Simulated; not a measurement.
## Two states of NiAg$_{2}$O$_{2}$

```yaml
crystal:
  lattice:
    - [1.44834, 0.83620, 7.94828]
    - [-2.89669, 1.67240, 15.89656]
    - [0.00000, -1.67240, 7.94828]
  atoms:
    - { symbol: Ni, position: [0.00000, 0.00000, 0.00000] }
    - { symbol: Ni, position: [0.00000, 0.50000, 0.00000] }
    - { symbol: Ag, position: [0.21395, 0.10698, 0.21395] }
    - { symbol: Ag, position: [0.21395, 0.60698, 0.21395] }
    - { symbol: Ag, position: [0.78605, 0.39303, 0.78605] }
    - { symbol: Ag, position: [0.78605, 0.89302, 0.78605] }
    - { symbol: O, position: [0.37589, 0.18795, 0.37589] }
    - { symbol: O, position: [0.37589, 0.68795, 0.37589] }
    - { symbol: O, position: [0.62411, 0.31206, 0.62411] }
    - { symbol: O, position: [0.62411, 0.81205, 0.62411] }
```

Method: PBE, with U = 5.56 eV and J = 0.41 eV on Ni d (all-electron-ortho-atomic projectors); PAW, plane waves to 420 eV, 7×4×7 Γ-centred mesh, methfessel-paxton occupations (width 0.0781 eV), atoms fixed.

State A: Ni1 up, Ni2 up (collinear spin). State B: Ni1 up, Ni2 down (collinear spin).

**Question.** Which state is lower, and how do they differ?

**Answer.** State A is lower by 4.1 meV an atom at zero smearing. So small a gap isn't resolved on this mesh where a state is a metal.

```
state  free energy (meV/atom)  largest moment in a small sphere (μB)  net moment (μB/cell)  gap on mesh (eV)  pressure (GPa)  largest force (eV/Å)
    A                     0.0                                   1.34                  2.36             metal            13.2                  1.08
    B                     4.1                                   1.34                  0.00             metal            13.0                  1.12
```

Origin: a database entry at a rescaled volume. Caveats: another magnetic order, which this cell may not hold, can open a gap; the k mesh is coarse if the cell is a metal; atoms or cell far from equilibrium.

Timing: of two timed runs behind this (inputs of 10 atoms), the shorter took 67 s of wall time and the longer 68 s, on 2 threads (processor not recorded). The program was a development build.
